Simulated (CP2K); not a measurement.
The system is Ta2C.

```
CELL_PARAMETERS angstrom
3.10590 0.00000 0.00000
-1.55295 2.68979 0.00000
0.00000 0.00000 4.94640
ATOMIC_POSITIONS crystal
Ta 0.66667 0.33333 0.74799
Ta 0.33333 0.66667 0.25201
C 0.00000 0.00000 0.00000
```

Base run:

```yaml
Program: CP2K 2026.2
Functional: rev-vdW-DF2
Potentials_or_basis: POTENTIAL_UZH Ta GTH-PBE-q13, C GTH-PBE-q4; TZVP-MOLOPT-PBE-GTH basis
Density_cutoff: 9184 eV
k_mesh: 10 × 10 × 6
Occupations: fermi-dirac, width 0.05 eV
Spin: no spin polarisation
```

Its results: band gap on the k mesh none (metal or under the smearing width); pressure 0.4 GPa; largest force 0.228 eV/Å.

Problem. After a change of settings the same cell gave: band gap on the k mesh none (metal or under the smearing width); pressure -6.1 GPa; largest force 0.016 eV/Å. Which change was it?
A. functional from rev-vdW-DF2 to PBE
B. functional from rev-vdW-DF2 to r2SCAN
C. functional from rev-vdW-DF2 to revPBE
D. functional from rev-vdW-DF2 to LDA

Solution. D.

Caveats: the potentials were made for another functional, which shifts forces and pressure; the basis of atomic orbitals isn't converged, which shifts pressures, moduli and gaps.

Run times: 7 timed runs behind this (inputs of 3 atoms) needed 1.8 to 5.8 min of wall time each (median 2.4 min), on one thread of Arm Neoverse V2. Launch command: `OMP_NUM_THREADS=1 cp2k.psmp -i ta2c_charges.inp -o ta2c_charges.out`. The hosts were shared with other jobs, which can slow a run.
